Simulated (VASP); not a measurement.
Si3N4: electric field gradients with PBE

Crystal: Si3N4.

```
CELL_PARAMETERS angstrom
7.79100 0.00000 0.00000
-3.89550 6.74720 0.00000
0.00000 0.00000 5.64920
ATOMIC_POSITIONS crystal
Si 0.08010 0.50500 0.67990
Si 0.49500 0.57510 0.67990
Si 0.42490 0.91990 0.67990
Si 0.50500 0.08010 0.17990
Si 0.57510 0.49500 0.17990
Si 0.91990 0.42490 0.17990
Si 0.23500 0.14960 0.45840
Si 0.85040 0.08540 0.45840
Si 0.91460 0.76500 0.45840
Si 0.14960 0.23500 0.95840
Si 0.08540 0.85040 0.95840
Si 0.76500 0.91460 0.95840
N 0.00000 0.00000 0.50000
N 0.00000 0.00000 0.00000
N 0.33333 0.66667 0.63460
N 0.66667 0.33333 0.13460
N 0.65500 0.61170 0.45520
N 0.38830 0.04330 0.45520
N 0.95670 0.34500 0.45520
N 0.61170 0.65500 0.95520
N 0.04330 0.38830 0.95520
N 0.34500 0.95670 0.95520
N 0.31660 0.30840 0.72700
N 0.69160 0.00820 0.72700
N 0.99180 0.68340 0.72700
N 0.30840 0.31660 0.22700
N 0.00820 0.69160 0.22700
N 0.68340 0.99180 0.22700
```

Measurements of this composition are mostly on another form, of space group No. 176.

```json
{
 "Program": "VASP 6.6.1",
 "Task": "electric field gradients",
 "Functional": "PBE",
 "Potentials or basis": "VASP PAW PBE potentials, release 64 (Si, N)",
 "Cutoff": "520 eV",
 "k mesh": "4 × 4 × 5",
 "Occupations": "fermi-dirac, width 0.02 eV",
 "Spin": "no spin polarisation",
 "Dipole correction": "no",
 "Further INCAR settings": "LREAL = Auto; ALGO = Fast; EDIFF = 1e-08; NBANDS = 84"
}
```

```
Pressure               : 3.0 GPa
Largest force          : 7.087 eV/Å
Band gap on the k mesh : 3.99 eV, direct
```

Forces on the atoms (eV/Å):
```
Si  -0.855  2.171  0.804
Si  -1.453 -1.826  0.804
Si   2.308 -0.345  0.804
Si   2.308  0.345  0.804
Si  -0.855 -2.171  0.804
Si  -1.453  1.826  0.804
Si   4.509  5.230  1.597
Si  -6.784  1.290  1.597
Si   2.275 -6.520  1.597
Si   2.275  6.520  1.597
Si   4.509 -5.230  1.597
Si  -6.784 -1.290  1.597
N    0.000  0.000 -0.174
N    0.000  0.000 -0.174
N    0.000  0.000 -0.118
N    0.000  0.000 -0.118
N    0.567  0.813 -0.723
N   -0.987  0.085 -0.723
N    0.420 -0.898 -0.723
N    0.420  0.898 -0.723
N    0.567 -0.813 -0.723
N   -0.987 -0.085 -0.723
N   -0.621 -0.085 -1.581
N    0.385 -0.495 -1.581
N    0.237  0.581 -1.581
N    0.237 -0.581 -1.581
N   -0.621  0.085 -1.581
N    0.385  0.495 -1.581
```

Stress tensor (GPa, compression positive):
```
4.26 0.00 0.00
0.00 4.26 0.00
0.00 0.00 0.38
```

Levels at points of the mesh, in eV from the valence-band top:
| k point | band 62 | band 63 | band 64 | band 65 | band 66 | band 67 |
| --- | --- | --- | --- | --- | --- | --- |
| (0.00, 0.00, 0.00) | -0.26 | -0.26 | 0.00 | 3.99 | 3.99 | 4.49 |
| (0.50, 0.00, 0.00) | -0.19 | -0.15 | -0.07 | 4.24 | 4.93 | 5.20 |

Electric field gradients, principal values (V/Å²):
```tsv
atom	Vxx	Vyy	Vzz
1 Si	-6.867	-31.518	38.386
2 Si	-6.867	-31.518	38.386
3 Si	-6.867	-31.518	38.386
4 Si	-6.867	-31.518	38.386
5 Si	-6.867	-31.518	38.386
6 Si	-6.867	-31.518	38.386
7 Si	3.424	37.545	-40.968
8 Si	3.423	37.545	-40.968
9 Si	3.423	37.545	-40.968
10 Si	3.424	37.545	-40.968
11 Si	3.423	37.545	-40.968
12 Si	3.423	37.545	-40.968
13 N	13.259	13.260	-26.518
14 N	13.259	13.260	-26.518
15 N	22.507	22.508	-45.015
16 N	22.507	22.508	-45.015
17 N	20.724	26.553	-47.277
18 N	20.725	26.554	-47.278
19 N	20.725	26.553	-47.278
20 N	20.724	26.553	-47.277
21 N	20.725	26.554	-47.278
22 N	20.725	26.553	-47.278
23 N	13.796	30.019	-43.815
24 N	13.796	30.020	-43.816
25 N	13.796	30.020	-43.816
26 N	13.796	30.019	-43.815
27 N	13.796	30.020	-43.816
28 N	13.796	30.020	-43.816
```

Wall time 8.8 min on 1 thread of Intel(R) Xeon(R) Platinum 8488C (Sapphire Rapids), with other jobs on the host, peak memory 0.48 GiB.

Caveat: an odd mesh through Γ misses points on the zone boundary, where band edges often lie; forces of over 1 eV/Å show positions far from the minimum, so gaps and moduli don't describe the material at rest.
